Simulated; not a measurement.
## TlF (Fmmm), a vibration from a frozen displacement

The calculation used DFT PBEsol, scalar-relativistic, plane waves, PAW. Settings: plane waves to 420 eV, k-mesh 8×8×8 (Γ-centred), Gaussian smearing 0.05 eV. Spin–orbit coupling is left out, which matters for the heavy elements here. No spin polarisation. Energies are free energies at this smearing, counted from the undisturbed cell; pressure is positive in compression.

Reference structure (as given, not relaxed at this level; it stands at 0.7 GPa, and it needn't be the usual structure):

```
Tl F
1.0
     0.00000    2.74750    3.04000
     2.59000    0.00000    3.04000
     2.59000    2.74750    0.00000
Tl F
1 1
Direct
  0.00000 0.00000 0.00000
  0.50000 0.50000 0.50000
```

Every F atom is moved by x along the Cartesian unit vector (0.000, 0.000, 1.000); the cell and all other atoms stay fixed. The cell's volume is 43.27 Å³; the moved atoms weigh 18.998 u together and the others 204.380 u. Some rows repeat others by symmetry and weren't run.

| x (Å) | ΔE (meV/cell) | total force on the moved atoms along the move (eV/Å) | pressure (GPa) |
| --- | --- | --- | --- |
| -0.5000 | -28.05 | 0.0373 | 1.0848 |
| -0.4375 | -28.10 | -0.0306 | 0.9012 |
| -0.3750 | -24.78 | -0.0715 | 0.7891 |
| -0.3125 | -19.61 | -0.0907 | 0.7281 |
| -0.2500 | -13.80 | -0.0927 | 0.7011 |
| -0.1875 | -8.31 | -0.0812 | 0.6943 |
| -0.1250 | -3.87 | -0.0596 | 0.6971 |
| -0.0625 | -0.99 | -0.0315 | 0.7017 |
| 0.0000 | 0.00 | 0.0000 | 0.7037 |
| 0.0625 | -0.99 | 0.0315 | 0.7017 |
| 0.1250 | -3.87 | 0.0596 | 0.6971 |
| 0.1875 | -8.31 | 0.0812 | 0.6943 |
| 0.2500 | -13.80 | 0.0927 | 0.7011 |
| 0.3125 | -19.61 | 0.0907 | 0.7281 |
| 0.3750 | -24.78 | 0.0715 | 0.7891 |
| 0.4375 | -28.10 | 0.0306 | 0.9012 |
| 0.5000 | -28.05 | -0.0373 | 1.0848 |

What frequency belongs to this motion?

The force constant is k = −dF/dx = -0.504 eV/Å², from the parabola through x = -0.0625, 0 and 0.0625. In every cell the moved atoms swing against the rest, so the mass is μ = m₁m₂/(m₁ + m₂) = 17.383 u, and ν̃ = 521.5 cm⁻¹ × √(|k|/μ) = 89i cm⁻¹. To first order in x, and within 1 %, the force on every atom lies along the move and, within each of the two groups, in proportion to the atom's mass, so this is itself a mode at the zone centre of this cell, taken without macroscopic field (the transverse frequency in a polar insulator).

Where does the displacement stop?

The energy turns up again: a parabola through the lowest point and its two neighbours puts the minimum at x ≈ -0.47 Å, 28 meV a cell below the start. A quartic well E = kx²/2 + bx⁴ through that position would be −kx₀²/4 = 28 meV deep. For scale, k_BT is 26 meV at 300 K, but cells are coupled, so the depth doesn't fix a transition temperature; relaxing the other atoms and the cell can only lower the minimum further below this start.

Cost: 9 of the runs behind this (PBEsol single point; inputs of 2 atoms) needed 1.9 to 4.6 s of wall time each (median 3.7 s), on one thread (processor not recorded). Launch command: `dft run input.yaml --threads 1 --pin off --max-ram 1228MiB --backend cpu --events-out ev --progress --plain --runs-dir out`. The program was a development build.
